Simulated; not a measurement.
## TiAu: the effect of dispersion

TiAu:

```xyz
2
Lattice="2.9865 0.0000 0.0000 -1.4932 2.5864 0.0000 0.0000 0.0000 4.5540" Properties=species:S:1:pos:R:3 pbc="T T T"
Au    0.0000    1.7242    2.2770
Ti    0.0000    0.0000    0.0000
```

Measurements of this composition are mostly on another form, of space group No. 51.

Alike in all runs:

- Program: an electronic-structure code
- Task: relaxation of cell and atoms
- Functional: PBE
- Potentials or basis: built-in PAW
- Cutoff: 420 eV (not typed: the program's choice for these potentials)
- k mesh: 10 × 10 × 6
- Occupations: fermi-dirac, width 0.05 eV
- Spin: no spin polarisation

Each run relaxes the cell or the atoms first.

**Question.** One run gave: relaxed volume 16.55 Å³/atom; relaxed volume 16.55 Å³/atom. Which dispersion did it use?
A. D4
B. D3(BJ)
C. D3(BJ)-ATM
D. none

**Answer.** B.

```csv
dispersion,relaxed volume (Å³/atom),relaxed volume (Å³/atom)
none,17.43,17.43
D3(BJ),16.55,16.55
D3(BJ)-ATM,16.76,16.76
D4,16.89,16.89
```

Caveats: the plane-wave basis is chosen anew once the cell has moved, so the energies of steps on either side of that aren't comparable; pairwise dispersion overbinds metals, which lowers pressure and volume (some runs).

Cost: 4 timed runs behind this (inputs of 2 atoms) took 4.9 to 8.1 s of wall time each, on 2 threads of Intel Xeon 6975P-C (Granite Rapids). For example: PBE cell relaxation, 4.9 s; PBE+D4 cell relaxation, 7.6 s; PBE+D3(BJ) cell relaxation, 8 s. Each time covers all that its run computed. The hosts were shared, and the program was a development build.
